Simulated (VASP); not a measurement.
# CdI2 (P-3m1) in VASP: notebook, part 3 of 3

VASP 6.6.1.

## Step 5: Band structure, PBEsol

POSCAR reads:

```
CdI2
1.0
    4.2440000000      0.0000000000      0.0000000000
   -2.1220000000      3.6754118137      0.0000000000
    0.0000000000      0.0000000000      6.8590000000
I Cd
2 1
Direct
    0.6666666667      0.3333333333      0.7508000000
    0.3333333333      0.6666666667      0.2492000000
    0.0000000000      0.0000000000      0.0000000000
```

INCAR.step1 reads:

```
SYSTEM = CdI2
PREC = Accurate
ENCUT = 520
EDIFF = 1E-7
ISMEAR = 0
SIGMA = 0.02
LREAL = .False.
LASPH = .True.
NELM = 100
ALGO = Normal
ISIF = 2
LWAVE = .False.
LCHARG = .True.
GGA = PS
NBANDS = 20
```

KPOINTS.step1 reads:

```
regular mesh
0
Gamma
  8 8 4
  0 0 0
```

INCAR.step2 reads:

```
SYSTEM = CdI2
PREC = Accurate
ENCUT = 520
EDIFF = 1E-7
ISMEAR = 0
SIGMA = 0.05
LREAL = .False.
LASPH = .True.
NELM = 100
ALGO = Normal
ISIF = 2
LWAVE = .False.
LCHARG = .False.
GGA = PS
NBANDS = 20
ICHARG = 11
```

KPOINTS.step2 reads:

```
path GMKGALHA,LM,KH
15
line-mode
reciprocal
 0.0000000000  0.0000000000  0.0000000000  G
 0.5000000000  0.0000000000  0.0000000000  M

 0.5000000000  0.0000000000  0.0000000000  M
 0.3333333333  0.3333333333  0.0000000000  K

 0.3333333333  0.3333333333  0.0000000000  K
 0.0000000000  0.0000000000  0.0000000000  G

 0.0000000000  0.0000000000  0.0000000000  G
 0.0000000000  0.0000000000  0.5000000000  A

 0.0000000000  0.0000000000  0.5000000000  A
 0.5000000000  0.0000000000  0.5000000000  L

 0.5000000000  0.0000000000  0.5000000000  L
 0.3333333333  0.3333333333  0.5000000000  H

 0.3333333333  0.3333333333  0.5000000000  H
 0.0000000000  0.0000000000  0.5000000000  A

 0.5000000000  0.0000000000  0.5000000000  L
 0.5000000000  0.0000000000  0.0000000000  M

 0.3333333333  0.3333333333  0.0000000000  K
 0.3333333333  0.3333333333  0.5000000000  H
```

Potentials or basis: VASP PAW PBE potentials, release 64 (I, Cd).

The run is started by

```bash
> cat potpaw_PBE.64/I/POTCAR potpaw_PBE.64/Cd/POTCAR > POTCAR
> cp INCAR.step1 INCAR
> cp KPOINTS.step1 KPOINTS
> mpirun -np 1 vasp_std > vasp.out
> cp INCAR.step2 INCAR
> cp KPOINTS.step2 KPOINTS
> mpirun -np 1 vasp_std > vasp.out
```

Wall time 2.7 min (1 thread of Intel Xeon Platinum 8488C (Sapphire Rapids), shared host); peak memory 0.41 GiB.

Results (log left out):

```
Band gap on the k mesh  : 2.30 eV, indirect (least direct gap 2.50 eV)
Band gap along the path : 2.31 eV, indirect (least direct gap 2.50 eV)
```

Levels at the corners of the path, in eV from the valence-band top:
```
point  band 10  band 11  band 12  band 13  band 14  band 15  band 16  band 17
    Γ    -0.30    -0.15    -0.15    -0.12     2.37     4.33     6.26     6.26
    M    -2.01    -1.54    -0.71    -0.12     2.61     4.89     5.82     6.45
    M    -2.01    -1.54    -0.71    -0.12     2.61     4.89     5.82     6.45
    K    -2.21    -1.96    -1.10    -1.10     2.64     6.96     6.96     7.31
    K    -2.21    -1.96    -1.10    -1.10     2.64     6.96     6.96     7.31
    Γ    -0.30    -0.15    -0.15    -0.12     2.37     4.33     6.26     6.26
    Γ    -0.30    -0.15    -0.15    -0.12     2.37     4.33     6.26     6.26
    A    -0.43    -0.43     0.00     0.00     3.54     4.37     6.05     6.05
    A    -0.43    -0.43     0.00     0.00     3.54     4.37     6.05     6.05
    L    -1.33    -1.23    -0.49    -0.44     2.32     4.83     5.74     6.52
    L    -1.33    -1.23    -0.49    -0.44     2.32     4.83     5.74     6.52
    H    -2.69    -2.32    -0.26    -0.26     3.44     5.44     5.44     6.99
    H    -2.69    -2.32    -0.26    -0.26     3.44     5.44     5.44     6.99
    A    -0.43    -0.43     0.00     0.00     3.54     4.37     6.05     6.05
    L    -1.33    -1.23    -0.49    -0.44     2.32     4.83     5.74     6.52
    M    -2.01    -1.54    -0.71    -0.12     2.61     4.89     5.82     6.45
    K    -2.21    -1.96    -1.10    -1.10     2.64     6.96     6.96     7.31
    H    -2.69    -2.32    -0.26    -0.26     3.44     5.44     5.44     6.99
```

Caveat: the log is that of the step along the path at fixed density, whose energy, stress, charges and moments have no meaning; the PAW data sets were made with another functional, which shifts forces and pressure a little; spin-orbit coupling is left out, which moves the levels of the heavy elements; this functional lacks dispersion, which binds the layers, so the pressure and a relaxed spacing across them are unreliable.

## Step 6: Band structure, RPBE+D3, collinear spin, random start

INCAR reads:

```
SYSTEM = CdI2
PREC = Accurate ; ENCUT = 520
EDIFF = 1E-7 ; ISMEAR = 0
SIGMA = 0.1 ; LREAL = .False.
LASPH = .True. ; NELM = 100
ALGO = Normal ; ISIF = 2
LWAVE = .False. ; LCHARG = .False.
ISPIN = 2 ; MAGMOM = -0.35 -0.6 0
LORBIT = 11 ; GGA = RP
IVDW = 11 ; NBANDS = 24
```

KPOINTS reads:

```
Automatic mesh
0
Gamma
  7 7 4
  0 0 0
```

POSCAR is that of step 5.

KPOINTS_OPT reads:

```
path GMKGALHA,LM,KH
20
line-mode
reciprocal
 0.0000000000  0.0000000000  0.0000000000  G
 0.5000000000  0.0000000000  0.0000000000  M

 0.5000000000  0.0000000000  0.0000000000  M
 0.3333333333  0.3333333333  0.0000000000  K

 0.3333333333  0.3333333333  0.0000000000  K
 0.0000000000  0.0000000000  0.0000000000  G

 0.0000000000  0.0000000000  0.0000000000  G
 0.0000000000  0.0000000000  0.5000000000  A

 0.0000000000  0.0000000000  0.5000000000  A
 0.5000000000  0.0000000000  0.5000000000  L

 0.5000000000  0.0000000000  0.5000000000  L
 0.3333333333  0.3333333333  0.5000000000  H

 0.3333333333  0.3333333333  0.5000000000  H
 0.0000000000  0.0000000000  0.5000000000  A

 0.5000000000  0.0000000000  0.5000000000  L
 0.5000000000  0.0000000000  0.0000000000  M

 0.3333333333  0.3333333333  0.0000000000  K
 0.3333333333  0.3333333333  0.5000000000  H
```

Potentials or basis: VASP PAW PBE potentials, release 64 (I, Cd).

The run is started by

```bash
> cat potpaw_PBE.64/I/POTCAR potpaw_PBE.64/Cd/POTCAR > POTCAR
> mpirun -np 1 vasp_std > vasp.out
```

OUTCAR:

```text
SYSTEM = CdI2
   PREC = Accurate
   ENCUT = 520
   EDIFF = 1E-7
   ISMEAR = 0
   LREAL = .False.
   LASPH = .True.
   NELM = 100
   ISIF = 2
   ISPIN = 2
   LORBIT = 11
   GGA = RP
   IVDW = 11
 IVDW          = 11

 ion  position               nearest neighbor table
   1  0.667  0.333  0.751-   3 2.99   3 2.99   3 2.99
   2  0.333  0.667  0.249-   3 2.99   3 2.99   3 2.99
   3  0.000  0.000  0.000-   1 2.99   2 2.99   1 2.99   2 2.99   1 2.99   2 2.99

  LATTYP: Found a hexagonal cell.
 ALAT       =     4.2440000000
[... 1528 lines left out ...]
  energy-cutoff  :      520.00
  volume of cell :      106.99
      direct lattice vectors                 reciprocal lattice vectors
     4.244000000  0.000000000  0.000000000     0.235626767  0.136039177  0.000000000
    -2.122000000  3.675411814  0.000000000     0.000000000  0.272078355  0.000000000
     0.000000000  0.000000000  6.859000000     0.000000000  0.000000000  0.145793847

 POSITION                                       TOTAL-FORCE (eV/Angst)
 -----------------------------------------------------------------------------------
      2.12200      1.22514      5.14974         0.000000     -0.000000     -0.324635
     -0.00000      2.45027      1.70926         0.000000     -0.000000      0.324633
      0.00000      0.00000      0.00000        -0.000000      0.000000      0.000002
 -----------------------------------------------------------------------------------
    total drift:                               -0.000000      0.000000      0.000002

  FREE ENERGIE OF THE ION-ELECTRON SYSTEM (eV)
  ---------------------------------------------------
  free  energy   TOTEN  =        -5.7038069975 eV

  energy  without entropy=       -5.7038069975  energy(sigma->0) =       -5.70380700

 total charge

# of ion       s       p       d       tot
------------------------------------------
    1        1.514   2.796   0.015   4.325
    2        1.514   2.796   0.015   4.325
    3        0.378   0.239   9.583  10.200
--------------------------------------------------
tot          3.407   5.832   9.612  18.851

 magnetization (x)

# of ion       s       p       d       tot
------------------------------------------
    1       -0.000  -0.000   0.000  -0.000
    2       -0.000  -0.000   0.000  -0.000
    3       -0.000   0.000  -0.000  -0.000
--------------------------------------------------
tot         -0.000  -0.000  -0.000  -0.000
```

OSZICAR:

```text
N       E                     dE             d eps       ncg     rms          rms(c)
DAV:   1     0.158403594249E+03    0.15840E+03   -0.11068E+04  2704   0.904E+02
DAV:   2     0.422492183571E+01   -0.15418E+03   -0.14702E+03  3224   0.219E+02
DAV:   3    -0.466685300562E+01   -0.88918E+01   -0.88609E+01  3432   0.522E+01
DAV:   4    -0.480410263254E+01   -0.13725E+00   -0.13724E+00  3480   0.617E+00
DAV:   5    -0.480552305338E+01   -0.14204E-02   -0.14204E-02  3496   0.628E-01    0.671E+00
DAV:   6    -0.456257985788E+01    0.24294E+00   -0.49077E-01  2960   0.609E+00    0.548E+00
DAV:   7    -0.455517392594E+01    0.74059E-02   -0.19321E-01  3152   0.234E+00    0.268E+00
DAV:   8    -0.455825385869E+01   -0.30799E-02   -0.21785E-02  3160   0.115E+00    0.125E+00
DAV:   9    -0.455919335485E+01   -0.93950E-03   -0.19730E-03  3288   0.267E-01    0.358E-01
DAV:  10    -0.455950320915E+01   -0.30985E-03   -0.13817E-03  2968   0.235E-01    0.117E-01
[... 59 further cycles ...]
DAV:   9    -0.242045088803E+04   -0.46956E-07     2624
       N       E                     dE             ncg
DAV:   1     0.137930466276E+05   -0.93671E+04     1152
DAV:   2     0.119771522632E+05   -0.18159E+04     1456
DAV:   3     0.118751376337E+05   -0.10201E+03     1400
DAV:   4     0.118735814502E+05   -0.15562E+01     1504
DAV:   5     0.118735666300E+05   -0.14820E-01     1408
DAV:   6     0.118735661564E+05   -0.47362E-03     1528
DAV:   7     0.118735661389E+05   -0.17470E-04     1408
DAV:   8     0.118735661381E+05   -0.84072E-06     1120
DAV:   9     0.118735661380E+05   -0.37737E-07      904
```

stdout:

```text
POSCAR found type information on POSCAR I Cd
 POSCAR found :  2 types and       3 ions
 scaLAPACK will be used
 -----------------------------------------------------------------------------
|                                                                             |
|                                                                             |
|     You enforced a specific xc type in the INCAR file but a different       |
|     I HOPE YOU KNOW WHAT YOU ARE DOING!                                     |
|                                                                             |
 -----------------------------------------------------------------------------

 LDA part: xc-table for (Slater+PW92), standard interpolation
 POSCAR, INCAR and KPOINTS ok, starting setup
 FFT: planning ... GRIDC
 FFT: planning ... GRID_SOFT
 FFT: planning ... GRID
 WAVECAR not read
 entering main loop
 Start KPOINTS_OPT (optional k-point list driver)
k-point batch [1-28\180]
k-point batch [29-56\180]
k-point batch [57-84\180]
k-point batch [85-112\180]
k-point batch [113-140\180]
k-point batch [141-168\180]
k-point batch [169-180\180]
```

It took 15 min on 1 thread of Intel Xeon Platinum 8375C at 2.90GHz (Ice Lake), shared host; peak memory 0.39 GiB.

Results:

- Free energy: -5.7038 eV
- Pressure: 1.8 GPa
- Largest force: 0.325 eV/Å
- Band gap on the k mesh: 2.52 eV, indirect (least direct gap 2.78 eV)
- Band gap along the path: 2.50 eV, indirect (least direct gap 2.78 eV)
- Net moment: 0.00 μB per cell
- Valence electrons inside the program's atomic spheres: I 4.33; Cd 10.20
- Dispersion energy per atom: -0.381 eV

Forces on the atoms (eV/Å):
```
I    0.000  0.000 -0.325
I    0.000  0.000  0.325
Cd   0.000  0.000  0.000
```

Stress tensor (GPa, compression positive):
```
1.65 0.00 0.00
0.00 1.65 0.00
0.00 0.00 2.18
```

Levels at the corners of the path, in eV from the valence-band top:
Spin up:
| point | band 10 | band 11 | band 12 | band 13 | band 14 | band 15 | band 16 | band 17 |
| --- | --- | --- | --- | --- | --- | --- | --- | --- |
| Γ | -0.29 | -0.14 | -0.14 | -0.11 | 2.66 | 4.62 | 6.43 | 6.43 |
| M | -1.94 | -1.49 | -0.66 | -0.11 | 2.77 | 5.17 | 6.11 | 6.61 |
| M | -1.94 | -1.49 | -0.66 | -0.11 | 2.77 | 5.17 | 6.11 | 6.61 |
| K | -2.13 | -1.90 | -1.05 | -1.05 | 2.82 | 7.13 | 7.13 | 7.62 |
| K | -2.13 | -1.90 | -1.05 | -1.05 | 2.82 | 7.13 | 7.13 | 7.62 |
| Γ | -0.29 | -0.14 | -0.14 | -0.11 | 2.66 | 4.62 | 6.43 | 6.43 |
| Γ | -0.29 | -0.14 | -0.14 | -0.11 | 2.66 | 4.62 | 6.43 | 6.43 |
| A | -0.41 | -0.41 | 0.00 | 0.00 | 3.72 | 4.68 | 6.23 | 6.23 |
| A | -0.41 | -0.41 | 0.00 | 0.00 | 3.72 | 4.68 | 6.23 | 6.23 |
| L | -1.30 | -1.19 | -0.47 | -0.42 | 2.51 | 5.13 | 5.97 | 6.73 |
| L | -1.30 | -1.19 | -0.47 | -0.42 | 2.51 | 5.13 | 5.97 | 6.73 |
| H | -2.61 | -2.23 | -0.25 | -0.25 | 3.56 | 5.68 | 5.68 | 7.25 |
| H | -2.61 | -2.23 | -0.25 | -0.25 | 3.56 | 5.68 | 5.68 | 7.25 |
| A | -0.41 | -0.41 | 0.00 | 0.00 | 3.72 | 4.68 | 6.23 | 6.23 |
| L | -1.30 | -1.19 | -0.47 | -0.42 | 2.51 | 5.13 | 5.97 | 6.73 |
| M | -1.94 | -1.49 | -0.66 | -0.11 | 2.77 | 5.17 | 6.11 | 6.61 |
| K | -2.13 | -1.90 | -1.05 | -1.05 | 2.82 | 7.13 | 7.13 | 7.62 |
| H | -2.61 | -2.23 | -0.25 | -0.25 | 3.56 | 5.68 | 5.68 | 7.25 |
Spin down:
```tsv
point	band 9	band 10	band 11	band 12	band 13	band 14	band 15	band 16	band 17	band 18
Γ	-0.29	-0.29	-0.14	-0.14	-0.11	2.66	4.62	6.43	6.43	8.50
M	-2.71	-1.94	-1.49	-0.66	-0.11	2.77	5.17	6.11	6.61	7.70
M	-2.71	-1.94	-1.49	-0.66	-0.11	2.77	5.17	6.11	6.61	7.70
K	-2.13	-2.13	-1.90	-1.05	-1.05	2.82	7.13	7.13	7.62	7.97
K	-2.13	-2.13	-1.90	-1.05	-1.05	2.82	7.13	7.13	7.62	7.97
Γ	-0.29	-0.29	-0.14	-0.14	-0.11	2.66	4.62	6.43	6.43	8.50
Γ	-0.29	-0.29	-0.14	-0.14	-0.11	2.66	4.62	6.43	6.43	8.50
A	-1.53	-0.41	-0.41	0.00	0.00	3.72	4.68	6.23	6.23	7.97
A	-1.53	-0.41	-0.41	0.00	0.00	3.72	4.68	6.23	6.23	7.97
L	-3.13	-1.30	-1.19	-0.47	-0.42	2.51	5.13	5.97	6.73	7.37
L	-3.13	-1.30	-1.19	-0.47	-0.42	2.51	5.13	5.97	6.73	7.37
H	-2.61	-2.61	-2.23	-0.25	-0.25	3.56	5.68	5.68	7.25	8.06
H	-2.61	-2.61	-2.23	-0.25	-0.25	3.56	5.68	5.68	7.25	8.06
A	-1.53	-0.41	-0.41	0.00	0.00	3.72	4.68	6.23	6.23	7.97
L	-3.13	-1.30	-1.19	-0.47	-0.42	2.51	5.13	5.97	6.73	7.37
M	-2.71	-1.94	-1.49	-0.66	-0.11	2.77	5.17	6.11	6.61	7.70
K	-2.13	-2.13	-1.90	-1.05	-1.05	2.82	7.13	7.13	7.62	7.97
H	-2.61	-2.61	-2.23	-0.25	-0.25	3.56	5.68	5.68	7.25	8.06
```

Caveat: the PAW data sets were made with another functional, which shifts forces and pressure a little; spin-orbit coupling is left out, which moves the levels of the heavy elements.

## Step 7: For comparison

An earlier run on the cell as given: functional PBE; potentials or basis VASP PAW PBE potentials, release 64 (I, Cd); cutoff 520 eV; k mesh 7 × 7 × 4; occupations fermi-dirac, width 0.05 eV; no spin polarisation.

* Pressure: 2.0 GPa
* Largest force: 0.144 eV/Å
* Band gap on the k mesh: 2.41 eV, indirect (least direct gap 2.61 eV)

## Step 8: Summary

```csv
task,level,potentials or basis,spin,k mesh,cutoff (eV),smearing,ladder,GW scheme,GW iterations,cutoff of the response function,frequency points,mesh quality,gap on the mesh (eV),pressure (GPa),moment (μB),largest force (eV/Å)
core levels,LDA,"VASP PAW LDA potentials, release 64 (I, Cd)","non-collinear, antiferromagnetic start",5 × 5 × 3,520,gaussian 0.05 eV,-,-,-,-,-,not flagged,2.25,-1.6,0.00,0.20
G0W0 quasiparticle levels,LDA,"VASP PAW LDA potentials, release 64 (I_GW, Cd_GW)",off,4 × 4 × 2,500,gaussian 0.01 eV,free,G0W0,1,120,50,coarse,-,-,-,-
band structure,LDA,"VASP PAW LDA potentials, release 64 (I, Cd)",off,8 × 8 × 4,520,gaussian 0.02 eV,free,-,-,-,-,not flagged,2.21,-,-,-
band structure,PBEsol,"VASP PAW PBE potentials, release 64 (I, Cd)",off,8 × 8 × 4,520,gaussian 0.02 eV,free,-,-,-,-,not flagged,2.30,-,-,-
band structure,RPBE+D3,"VASP PAW PBE potentials, release 64 (I, Cd)","collinear, random start",7 × 7 × 4,520,gaussian 0.1 eV,-,-,-,-,-,not flagged,2.52,1.8,0.00,0.32
single point,PBE,"VASP PAW PBE potentials, release 64 (I, Cd)",off,7 × 7 × 4,520,fermi-dirac 0.05 eV,-,-,-,-,-,not flagged,2.41,2.0,-,0.14
```

Alike in all rows: cell as given.

Caveats: some runs use coarse meshes; spin-orbit coupling is left out, which moves the levels of the heavy elements; an odd mesh through Γ misses points on the zone boundary, where band edges often lie (some runs); the PAW data sets were made with another functional, which shifts forces and pressure a little (some runs); this functional lacks dispersion, which binds the layers, so the pressure and a relaxed spacing across them are unreliable (some runs); bands, screening cutoff and mesh are small and nothing is extrapolated, so the quasiparticle values aren't converged (some runs).

Total energies depend on the potentials used, so only differences within one code and one set of settings carry meaning.
